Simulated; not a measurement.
LaBi: convergence with k mesh

Input of the first run (k mesh 2 × 2 × 2); the others differ in this setting and in those tied to it:

The input input.yaml:

```yaml
crystal:
  lattice:
    - [0.0, 3.2825, 3.2825]
    - [3.2825, 0.0, 3.2825]
    - [3.2825, 3.2825, 0.0]
  atoms:
    - { symbol: Bi, position: [0.498892, 0.504286, 0.478635] }
    - { symbol: La, position: [0.004379, 0.004276, -0.003459] }
hamiltonian:
  xc: r2scan
  pseudopotentials: { kind: paw }
kpoints:
  mp_grid: { grid: [2, 2, 2] }
scf:
  occupations: { method: gaussian, width: 0.1 }
output:
  forces: true
  stress: true
  eigenvalues: true
```

Potentials or basis: built-in PAW.

Launch:

```console
$ dft run input.yaml --threads 2 --pin off --max-ram 5632MiB --backend cpu --events-out ev --progress --plain --runs-dir out
```

The cell isn't the ideal one: atoms moved at random, drawn with an rms of 0.05 Å.

Hardware: 2 threads of Intel(R) Xeon(R) 6975P-C (Granite Rapids) (shared host).

Question: The values tried are 2 × 2 × 2, 3 × 3 × 3, 4 × 4 × 4, 5 × 5 × 5, 6 × 6 × 6, 8 × 8 × 8, 10 × 10 × 10, 12 × 12 × 12, loosest first. From which on does the pressure stay within 0.1 GPa of the tightest run that finished?

Answer: From 4 × 4 × 4 on.

| k mesh | energy less the tightest run, at zero smearing (meV/atom) | pressure (GPa) | largest force (eV/Å) | SCF cycles | CPU time (s) | peak memory (GiB) |
| --- | --- | --- | --- | --- | --- | --- |
| 2 × 2 × 2 | 488.70 | 3.29 | 0.306 | 8 | 3.9 | 0.54 |
| 3 × 3 × 3 | 96.35 | 3.08 | 0.121 | 7 | 5.2 | 0.59 |
| 4 × 4 × 4 | 23.02 | 2.63 | 0.374 | 7 | 8 | 0.64 |
| 5 × 5 × 5 | 8.97 | 2.59 | 0.363 | 7 | 12 | 0.68 |
| 6 × 6 × 6 | 3.11 | 2.59 | 0.376 | 7 | 17 | 0.71 |
| 8 × 8 × 8 | 0.53 | 2.58 | 0.375 | 7 | 35 | 0.88 |
| 10 × 10 × 10 | 0.08 | 2.58 | 0.375 | 7 | 65 | 1.2 |
| 12 × 12 × 12 | 0.00 | 2.58 | 0.375 | 7 | 110 | 1.7 |

Against the tightest run, the energy stays within 1 meV/atom from 8 × 8 × 8 on; the largest force stays within 0.005 eV/Å from 6 × 6 × 6 on. Meshes of other sizes hit other points, so gaps and Fermi surfaces needn't settle smoothly. The tightest run that finished is the yardstick and may itself not be fully converged.

Caveat, for the tightest run too: the magnetic or orbital state may not be the lowest; spin-orbit coupling is left out, which moves the levels of the heavy elements; the PAW data sets come from PBE, with cores solved anew for the run's functional, which leaves a small shift of forces and pressure.
